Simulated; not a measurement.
# Debugging a calculation of Co3W

Someone meant to compute Co3W with r2SCAN, plane waves and PAW and wrote this input.

```yaml
crystal:
  lattice:
    - [3.5668730067, 0.0, 0.0]
    - [0.0, 3.5668730067, 0.0]
    - [0.0, 0.0, 3.5668730067]
  atoms:
    - { symbol: Co, position: [0.5, 0.5, 0.0], spin: -0.53 }
    - { symbol: Co, position: [0.5, 0.0, 0.5], spin: -0.53 }
    - { symbol: Co, position: [0.0, 0.5, 0.5], spin: -0.53 }
    - { symbol: W, position: [0.0, 0.0, 0.0], spin: 0.2 }
basis:
  ecutwfc: 500
kpoints:
  mp_grid: { grid: [12, 12, 12] }
hamiltonian:
  xc: r2scan
scf:
  occupations: { method: gaussian, width: 0.1 }
  max_iter: 2
output:
  forces: true
  stress: true
  eigenvalues: true
  populations: true
magnetization:
  spin_polarized: true
```

Command:

```bash
dft run input.yaml --threads 1 --pin off --max-ram 2560MiB --backend cpu --events-out ev --progress --plain --runs-dir out
```

From the log (HF is the Harris–Foulkes energy, dr2 the density residual in eV):

```text
Pseudopotential: Co, paw, valence charge 17, recommended cutoff 500 eV (meta_gga)
Pseudopotential: W, paw, valence charge 14, recommended cutoff 500 eV (meta_gga)
Crystal: 4 atoms, lattice volume = 45.380 Å³
Basis set: ecut = 500 eV, 1189 PW (Γ), exchange–correlation on 108×108×108 points (64 copies of the dense FFT grid, shifted against one another)
Bands: 41, of which v1, the nominal top of the filled ones, is band 33 counted from 1 (32 counted from 0)
Symmetry: 48 space group operations
Space group: Pm-3m (ITA 221), of the structure as read, at distance tolerance 3.6e-5 Å
k-points: 84 of 1728
PAW frozen core: Co, regenerated for the run's functional (the file was generated under x = pbe(κ = 0.804, μ = 0.2195), c = pbe(β = 0.0667))
PAW frozen core: W, regenerated for the run's functional (the file was generated under x = pbe(κ = 0.804, μ = 0.2195), c = pbe(β = 0.0667))
Initial density: superposition of atomic densities
Starting moments: Σ|m| = 1.79 μB on 4 of 4 sites
SCF iter   1: HF=-25789.723552 eV  Δρ=7.07e-2 (↑7.07e-2 ↓6.56e-2) dr2=4.87e0  dr2_τ=3.44e-2  dr2_m=1.99e-2  M=-1.040 μB ∫|m|=1.677 μB
spin=Collinear: Kerker preconditioning applied to the charge; magnetization (m = ρ↑ − ρ↓) channel mixes plain (no charge-response kernel on spin).
SCF iter   2: HF=-25788.337207 eV  Δρ=2.69e-2 (↑2.60e-2 ↓2.69e-2) dr2=1.36e0  dr2_τ=3.10e-2  dr2_m=8.58e-3  M=-1.002 μB ∫|m|=1.796 μB  κ⁻¹=1.0e0(r=1)
Error: did not converge after 2 iterations: dr2 = 1.36e0 (threshold 1.00e-7), under the density mixer `broyden`, which `scf.mixing.algorithm: auto` chose by the deck's other keys (type `scf.mixing.algorithm: broyden` to keep it); raise `scf.max_iter`, which need not help a stalled SCF …
```

Problem. What is the cause?
A. A charge on a gapped cell under fixed occupations
B. Too few SCF iterations allowed
C. No spin polarisation on a magnet
D. Starting moments far too small
E. A smearing that washes the moments out

Solution. B. The limit came before the density residual met its threshold. The cure is a higher or no limit.

Fix (which also takes the starting moments of the reference run):

```diff
 crystal:
   atoms:
-    - { symbol: Co, position: [0.5, 0.5, 0.0], spin: -0.53 }
-    - { symbol: Co, position: [0.5, 0.0, 0.5], spin: -0.53 }
-    - { symbol: Co, position: [0.0, 0.5, 0.5], spin: -0.53 }
-    - { symbol: W, position: [0.0, 0.0, 0.0], spin: 0.2 }
+    - { symbol: Co, position: [0.5, 0.5, 0.0], spin: -0.54 }
+    - { symbol: Co, position: [0.5, 0.0, 0.5], spin: -0.54 }
+    - { symbol: Co, position: [0.0, 0.5, 0.5], spin: -0.54 }
+    - { symbol: W, position: [0.0, 0.0, 0.0], spin: 0.21 }
 scf:
-  max_iter: 2
```

With the mended input the run converges and gives a pressure of -0.55 GPa, no gap, site moments (μB) Co -0.48 (×3), W +0.18.

The mended run took 2.5 min on 1 thread of Intel(R) Xeon(R) Processor @ 2.50GHz (Skylake/Cascade Lake), on a shared host, peak memory 0.7 GiB.